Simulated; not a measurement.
Mo2N:

```
CELL_PARAMETERS angstrom
-2.10000 2.10000 4.00000
2.10000 -2.10000 4.00000
2.10000 2.10000 -4.00000
ATOMIC_POSITIONS crystal
Mo 0.74200 0.74200 0.00000
Mo 0.49200 0.99200 0.50000
Mo 0.00800 0.50800 0.50000
Mo 0.25800 0.25800 0.00000
N 0.75000 0.25000 0.50000
N 0.00000 0.00000 0.00000
```

| Quantity | Value |
| --- | --- |
| Program | unnamed code |
| Task | relaxation of cell and atoms |
| Functional | PBE |
| Potentials or basis | built-in PAW |
| Cutoff | 420 eV (not typed: the program's choice for these potentials) |
| k mesh | 9 × 9 × 9 |
| Occupations | fermi-dirac, width 0.05 eV |
| Spin | no spin polarisation |

At the start: volume 11.76 Å³/atom.

Q: Where does the relaxation end?

A: It ends after 8 steps and the volume is 12.11 Å³/atom (+3.0 %); space group I4_1/amd (No. 141, to 0.05 Å).

Step by step:
```csv
step,energy change (eV),largest force (eV/Å),volume (Å³)
1,0.0000,0.3828,70.56
2,-0.0451,0.1973,74.01
3,-0.0745,0.1316,72.77
4,-0.0780,0.0100,72.61
5,-0.0780,0.0010,72.63
6,-0.0823,0.0009,72.63
7,-0.0823,0.0003,72.64
8,-0.0823,0.0003,72.64
```

Final structure:
```yaml
crystal:
  lattice:
    - [-2.12638, 2.12638, 4.01659]
    - [2.12638, -2.12638, 4.01659]
    - [2.12638, 2.12638, -4.01659]
  atoms:
    - { symbol: Mo, position: [0.73936, 0.73936, 0.00000] }
    - { symbol: Mo, position: [0.48936, 0.98936, 0.50000] }
    - { symbol: Mo, position: [0.01064, 0.51064, 0.50000] }
    - { symbol: Mo, position: [0.26064, 0.26064, 0.00000] }
    - { symbol: N, position: [0.75000, 0.25000, 0.50000] }
    - { symbol: N, position: [0.00000, 0.00000, 0.00000] }
```

Caveat: the plane-wave basis is chosen anew once the cell has moved, so the energies of steps on either side of that aren't comparable.

Timing: the PBE cell relaxation behind this (6 atoms in its input) took 56 s (wall time) on 2 threads of Arm Neoverse V1, with a peak memory of 0.47 GiB. The command was `dft run input.yaml --threads 2 --pin off --max-ram 5632MiB --backend cpu --events-out ev --progress --plain --runs-dir out`. The host was shared with other jobs. The program was a development build.
